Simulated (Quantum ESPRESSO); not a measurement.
# ErN (Fm-3m) in Quantum ESPRESSO: reference runs

Aim: a first look at ErN with PBE, on the cell as given, and energy against volume gives the equilibrium volume and stiffness.

All numbers are computed with Quantum ESPRESSO 7.5; they aren't measurements. Logs are shortened: lines on timing, memory, paths and dates and some standing lists are left out, and cuts for length are marked.

## Step 1: The crystal as given

Symmetry: Fm-3m, No. 225, cubic system. Conventional cell: a = 4.848 Å, b = 4.848 Å, c = 4.848 Å, α = 90.00°, β = 90.00°, γ = 90.00°. Around Er (site symmetry m-3m) lie 6 N at 2.42 Å. Around N (site symmetry m-3m) lie 6 Er at 2.42 Å.

## Step 2: Single point, PBE, collinear spin, ferromagnetic start

The input, pw.in:

```
&CONTROL
  calculation = 'scf'
  prefix = 'pwscf'
  outdir = './tmp'
  pseudo_dir = './pseudo'
  tprnfor = .true.
  tstress = .true.
  disk_io = 'nowf'
/
&SYSTEM
  ibrav = 0
  nat = 2
  ntyp = 2
  ecutwfc = 60
  ecutrho = 480
  nbnd = 24
  occupations = 'smearing'
  smearing = 'fd'
  degauss = 0.00367493
  nspin = 2
  starting_magnetization(1) = 0.1364
  starting_magnetization(2) = 0
/
&ELECTRONS
  conv_thr = 4d-10
  electron_maxstep = 120
  mixing_beta = 0.3
/
ATOMIC_SPECIES
Er   167.2590 Er.paw.z_22.atompaw.wentzcovitch.v1.2.upf
N     14.0070 N.pbe-n-radius_5.UPF
CELL_PARAMETERS angstrom
   0.0000000000    2.4240500000    2.4240500000
   2.4240500000    0.0000000000    2.4240500000
   2.4240500000    2.4240500000    0.0000000000
ATOMIC_POSITIONS crystal
Er     0.0000000000    0.0000000000    0.0000000000
N      0.5000000000    0.5000000000    0.5000000000
K_POINTS automatic
9 9 9 0 0 0
```

Potentials or basis: SSSP 1.3 efficiency PBE.

Run with:

```sh
$ OMP_NUM_THREADS=1 pw.x -in pw.in > pw.out
```

pw.out:

```text
This program is part of the open-source Quantum ESPRESSO suite
     for quantum simulation of materials; please cite
         "P. Giannozzi et al., J. Phys.:Condens. Matter 21 395502 (2009);
         "P. Giannozzi et al., J. Phys.:Condens. Matter 29 465901 (2017);
         "P. Giannozzi et al., J. Chem. Phys. 152 154105 (2020);
     in publications or presentations arising from this work. More details at

     file Er.paw.z_22.atompaw.wentzcovitch.v1.2.upf: wavefunction(s)  6S 0P 5D 0D 4F 0F renormalized
     Message from routine setup:
     using ibrav=0 with symmetry is DISCOURAGED, use correct ibrav instead

     G-vector sticks info
     --------------------
     sticks:   dense  smooth     PW     G-vecs:    dense   smooth      PW
     Sum        1393     685    211                34327    12039    2085

     Using Slab Decomposition

     bravais-lattice index     =            0
     lattice parameter (alat)  =       6.4782  a.u.
     unit-cell volume          =     192.2433 (a.u.)^3
     number of atoms/cell      =            2
     number of atomic types    =            2
     number of electrons       =        27.00
     number of Kohn-Sham states=           24
     kinetic-energy cutoff     =      60.0000  Ry
     charge density cutoff     =     480.0000  Ry
     scf convergence threshold =      4.0E-10
     mixing beta               =       0.3000
     number of iterations used =            8  plain     mixing
     Exchange-correlation= PBE
                           (   1   4   3   4   0   0   0)

     celldm(1)=   6.478216  celldm(2)=   0.000000  celldm(3)=   0.000000
     celldm(4)=   0.000000  celldm(5)=   0.000000  celldm(6)=   0.000000

     crystal axes: (cart. coord. in units of alat)
               a(1) = (   0.000000   0.707107   0.707107 )
               a(2) = (   0.707107   0.000000   0.707107 )
               a(3) = (   0.707107   0.707107   0.000000 )

     reciprocal axes: (cart. coord. in units 2 pi/alat)
               b(1) = ( -0.707107  0.707107  0.707107 )
               b(2) = (  0.707107 -0.707107  0.707107 )
               b(3) = (  0.707107  0.707107 -0.707107 )

     PseudoPot. # 1 for Er read from file:
     Er.paw.z_22.atompaw.wentzcovitch.v1.2.upf
     Pseudo is Projector augmented-wave + core cor, Zval = 22.0
     Generated using ATOMPAW code
     Shape of augmentation charge: BESSEL
     Using radial grid of 1114 points,  8 beta functions with:
                l(1) =   0
                l(2) =   0
                l(3) =   1
                l(4) =   1
                l(5) =   2
                l(6) =   2
                l(7) =   3
                l(8) =   3
     Q(r) pseudized with 0 coefficients

     PseudoPot. # 2 for N  read from file:
     N.pbe-n-radius_5.UPF
     Pseudo is Ultrasoft + core correction, Zval =  5.0
     Generated using "atomic" code by A. Dal Corso  v.5.1
     Using radial grid of 1085 points,  4 beta functions with:
                l(1) =   0
                l(2) =   0
                l(3) =   1
                l(4) =   1
     Q(r) pseudized with 0 coefficients

     atomic species   valence    mass     pseudopotential
     Er               22.00   167.25900     Er( 1.00)
     N                 5.00    14.00700     N ( 1.00)

     Starting magnetic structure
     atomic species   magnetization
     Er              0.136
     N               0.000

     48 Sym. Ops., with inversion, found

   Cartesian axes

     site n.     atom                  positions (alat units)
         1        Er     tau(   1) = (   0.0000000   0.0000000   0.0000000  )
         2        N      tau(   2) = (   0.7071068   0.7071068   0.7071068  )

     number of k points=    35  Fermi-Dirac smearing, width (Ry)=  0.0037
                       cart. coord. in units 2pi/alat
        k(    1) = (   0.0000000   0.0000000   0.0000000), wk =   0.0013717
        k(    2) = (   0.0785674   0.0785674  -0.0785674), wk =   0.0109739
        k(    3) = (   0.1571348   0.1571348  -0.1571348), wk =   0.0109739
        k(    4) = (   0.2357023   0.2357023  -0.2357023), wk =   0.0109739
        k(    5) = (   0.3142697   0.3142697  -0.3142697), wk =   0.0109739
        k(    6) = (   0.1571348   0.0000000  -0.0000000), wk =   0.0082305
[... 27 lines left out ...]
        k(   34) = (  -0.0000000  -0.4714045   0.6285394), wk =   0.0329218
        k(   35) = (  -0.0785674  -0.3928371   0.7071068), wk =   0.0329218

     Dense  grid:    34327 G-vectors     FFT dimensions: (  45,  45,  45)

     Smooth grid:    12039 G-vectors     FFT dimensions: (  32,  32,  32)

     Generating pointlists ...
     new r_m :   0.2917 (alat units)  1.8896 (a.u.) for type    1
     new r_m :   0.2917 (alat units)  1.8896 (a.u.) for type    2

     Initial potential from superposition of free atoms

     starting charge      26.9958, renormalised to      27.0000
     Starting wfcs are   36 randomized atomic wfcs

     Self-consistent Calculation

     iteration #  1     ecut=    60.00 Ry     beta= 0.30
     Davidson diagonalization with overlap
     ethr =  1.00E-02,  avg # of iterations =  7.0

     total energy              =    -906.10789733 Ry
     estimated scf accuracy    <       0.68885686 Ry

     total magnetization       =     3.00 Bohr mag/cell
     absolute magnetization    =     3.02 Bohr mag/cell

     iteration #  2     ecut=    60.00 Ry     beta= 0.30
     Davidson diagonalization with overlap
     ethr =  2.55E-03,  avg # of iterations =  1.8

     total energy              =    -905.67146536 Ry
     estimated scf accuracy    <       3.40399970 Ry

     total magnetization       =     1.06 Bohr mag/cell
     absolute magnetization    =     1.06 Bohr mag/cell
[... 131 lines left out ...]
     iteration # 16     ecut=    60.00 Ry     beta= 0.30
     Davidson diagonalization with overlap
     ethr =  5.41E-11,  avg # of iterations =  2.0

     total energy              =    -906.30433458 Ry
     estimated scf accuracy    <          6.7E-10 Ry

     total magnetization       =     2.99 Bohr mag/cell
     absolute magnetization    =     2.99 Bohr mag/cell

     iteration # 17     ecut=    60.00 Ry     beta= 0.30
     Davidson diagonalization with overlap
     ethr =  2.47E-12,  avg # of iterations =  2.9

     Magnetic moment per site  (integrated on atomic sphere of radius R)
     atom   1 (R=0.292)  charge= 18.6279  magn=  2.8257
     atom   2 (R=0.292)  charge=  5.2144  magn=  0.1183

     End of self-consistent calculation

 ------ SPIN UP ------------

          k = 0.0000 0.0000 0.0000 (  1459 PWs)   bands (ev):

   -33.2313  -6.7252  -6.7252  -6.7252   2.2589  12.6060  12.7090  12.7090
    12.7090  13.7483  13.7483  13.7483  16.0254  16.0254  16.0254  19.1535
    19.1535  19.1535  19.3977  21.3718  21.3718  27.5185  41.4620  41.4626

          k = 0.0786 0.0786-0.0786 (  1471 PWs)   bands (ev):

   -33.2238  -6.8587  -6.7349  -6.7349   2.4796  12.6133  12.6459  12.7201
    12.7201  13.7297  13.7297  13.7489  15.2451  15.5813  15.5813  19.2408
    19.4946  19.4946  20.2028  22.0189  22.0189  28.3367  37.8848  39.0815

          k = 0.1571 0.1571-0.1571 (  1501 PWs)   bands (ev):

   -33.2046  -7.1757  -6.7592  -6.7592   3.0326  12.3842  12.6420  12.7597
    12.7597  13.6878  13.6878  13.7505  14.0259  14.7249  14.7249  19.5696
    20.3780  20.3780  21.6839  23.5078  23.5078  30.1964  34.8802  36.0544

          k = 0.2357 0.2357-0.2357 (  1501 PWs)   bands (ev):
[... 179 lines left out ...]
          k =-0.0000-0.4714 0.6285 (  1519 PWs)   bands (ev):

   -33.1457  -7.3833  -7.2216  -7.0178   3.2860  12.7481  12.8475  12.9875
    13.0609  13.2517  13.5117  13.6084  13.9256  14.0555  14.5174  18.4941
    21.8942  23.8883  24.3291  25.0977  27.1299  28.7400  31.1549  32.8793

          k =-0.0786-0.3928 0.7071 (  1521 PWs)   bands (ev):

   -33.1465  -7.3536  -7.2234  -7.0465   3.3925  12.7458  12.7567  13.0036
    13.0511  13.1577  13.5469  13.5587  13.8321  14.1372  14.2218  19.5310
    20.7571  23.7858  24.4083  25.3015  27.7536  29.3067  30.4886  32.6981

 ------ SPIN DOWN ----------

          k = 0.0000 0.0000 0.0000 (  1459 PWs)   bands (ev):

   -32.0001  -5.8424  -5.8424  -5.8424   2.4569  14.6155  14.6155  14.6155
    15.1514  15.1514  15.1514  16.0765  17.1256  17.1256  17.1256  19.4106
    19.4106  19.4106  19.6069  21.6774  21.6774  27.8453  41.7397  41.7407

          k = 0.0786 0.0786-0.0786 (  1471 PWs)   bands (ev):

   -31.9917  -5.9924  -5.8528  -5.8528   2.6914  14.2233  14.4988  14.4988
    15.1269  15.1269  15.1521  16.0729  16.6455  16.7904  16.7904  19.5399
    19.7679  19.7679  20.4302  22.3413  22.3413  28.6541  38.2454  39.4502

          k = 0.1571 0.1571-0.1571 (  1501 PWs)   bands (ev):

   -31.9705  -6.3449  -5.8788  -5.8788   3.2732  13.1975  14.1602  14.1602
    15.0738  15.0738  15.1540  16.0039  16.2717  16.2987  16.2987  19.9219
    20.6770  20.6770  21.9116  23.8531  23.8531  30.5264  35.2033  36.3864

          k = 0.2357 0.2357-0.2357 (  1501 PWs)   bands (ev):
[... 179 lines left out ...]
          k =-0.0000-0.4714 0.6285 (  1519 PWs)   bands (ev):

   -31.9053  -6.5600  -6.3880  -6.1629   3.5002  13.4169  14.1286  14.1376
    15.0109  15.1006  15.3450  15.8420  15.8592  16.0055  16.3377  18.8193
    22.2255  24.2421  24.7635  25.4934  27.4323  29.0982  31.4804  33.1618

          k =-0.0786-0.3928 0.7071 (  1521 PWs)   bands (ev):

   -31.9062  -6.5308  -6.3858  -6.1971   3.6155  13.1427  14.0314  14.1311
    15.0269  15.0572  15.3189  15.8494  15.8509  15.9359  16.3368  19.8502
    21.0729  24.1408  24.8476  25.6896  28.0652  29.6492  30.8221  32.9970

     the Fermi energy is    15.8861 ev

!    total energy              =    -906.30433458 Ry
     estimated scf accuracy    <          2.8E-10 Ry
     smearing contrib. (-TS)   =      -0.00504767 Ry
     internal energy E=F+TS    =    -906.29928691 Ry

     The total energy is F=E-TS. E is the sum of the following terms:
     one-electron contribution =    -211.24697912 Ry
     hartree contribution      =     112.79340128 Ry
     xc contribution           =     -38.55947465 Ry
     ewald contribution        =    -280.89430932 Ry
     one-center paw contrib.   =    -488.39192511 Ry

     total magnetization       =     2.99 Bohr mag/cell
     absolute magnetization    =     2.99 Bohr mag/cell

     convergence has been achieved in  17 iterations

     Forces acting on atoms (cartesian axes, Ry/au):

     atom    1 type  1   force =     0.00000000   -0.00000000    0.00000000
     atom    2 type  2   force =    -0.00000000    0.00000000   -0.00000000

     Total force =     0.000000     Total SCF correction =     0.000000

     Computing stress (Cartesian axis) and pressure

          total   stress  (Ry/bohr**3)                   (kbar)     P=        0.21
   0.00000142   0.00000000   0.00000000            0.21        0.00        0.00
   0.00000000   0.00000142   0.00000000            0.00        0.21        0.00
   0.00000000   0.00000000   0.00000142            0.00        0.00        0.21

=------------------------------------------------------------------------------=
   JOB DONE.
=------------------------------------------------------------------------------=
```

Run time: 1.8 min. Hardware: 1 thread of Arm Neoverse V1, shared host; peak memory 0.41 GiB.

Results:

```
Free energy                                           : -12330.8987 eV
Pressure                                              : 0.0 GPa
Band gap on the k mesh                                : none (metal or under the smearing width)
Net moment                                            : 2.99 μB per cell
Absolute moment                                       : 2.99 μB per cell
Site moments                                          : Er +2.83; N +0.12 μB
Valence electrons inside the program's atomic spheres : Er 18.63; N 5.21
```

Caveat: the magnetic or orbital state may not be the lowest; spin-orbit coupling is left out, which moves the levels of the heavy elements; without U or exact exchange the f levels are misplaced, which can close gaps and shift moments and volumes.

## Step 3: Single point, PBE, collinear spin, ferromagnetic start, 13.39 Å³/atom

pw.in, as its differences from that of step 2:

```diff
@@ -32,5 +32,5 @@
 CELL_PARAMETERS angstrom
-   0.0000000000    2.4240500000    2.4240500000
-   2.4240500000    0.0000000000    2.4240500000
-   2.4240500000    2.4240500000    0.0000000000
+   0.0000000000    2.3745657068    2.3745657068
+   2.3745657068    0.0000000000    2.3745657068
+   2.3745657068    2.3745657068    0.0000000000
 ATOMIC_POSITIONS crystal
```

Potentials or basis: SSSP 1.3 efficiency PBE.

Run with:

```sh
$ OMP_NUM_THREADS=1 pw.x -in pw.in > pw.out
```

It took 1.7 min on 1 thread of Arm Neoverse V1, shared host; peak memory 0.39 GiB.

The run converged. Its results:

```
Free energy                                           : -12330.8453 eV
Pressure                                              : 10.1 GPa
Band gap on the k mesh                                : none (metal or under the smearing width)
Net moment                                            : 3.00 μB per cell
Absolute moment                                       : 3.00 μB per cell
Site moments                                          : Er +2.84; N +0.11 μB
Valence electrons inside the program's atomic spheres : Er 18.51; N 5.18
```

Caveat: the magnetic or orbital state may not be the lowest; spin-orbit coupling is left out, which moves the levels of the heavy elements; without U or exact exchange the f levels are misplaced, which can close gaps and shift moments and volumes.

[end of part 1 of 2]
